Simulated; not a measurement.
**In2Se3: the effect of functional**

Crystal: In2Se3.

```
In Se
1.0
     3.97541    0.00000    0.00000
     1.98610    3.44403    0.00000
     0.01644    0.02833    9.86408
In Se
2 3
Direct
  0.66685 0.66583 0.18963
  0.33315 0.33417 0.81037
  0.66656 0.66882 0.67635
  0.33344 0.33118 0.32365
  0.00000 0.00000 0.00000
```

The cell comes from a database or a generator and needn't be the stable form of this composition.

Alike in all runs:

- Program: an electronic-structure code
- Task: band structure
- Potentials or basis: all-electron LAPW, scalar-relativistic
- Cutoff: 248 eV (chosen from the basis error)
- Basis error allowed: 0.002 eV/atom
- k mesh: 8 × 8 × 3
- Occupations: fermi-dirac, width 0.05 eV
- Spin: no spin polarisation

| functional | pressure (GPa) | largest force (eV/Å) |
| --- | --- | --- |
| PBEsol | -1.0 | 0.13 |
| LDA | -2.7 | 0.14 |
| r2SCAN | ? | ? |

What does the run with functional r2SCAN give?

Pressure 0.0 GPa; largest force 0.02 eV/Å.

Time and hardware: 3 timed runs behind this (inputs of 5 atoms) needed 91 s to 1.8 min of wall time each, on 4 threads of Intel Xeon at 2.5 GHz (Skylake/Cascade Lake). The hosts were shared, and the program was a development build.
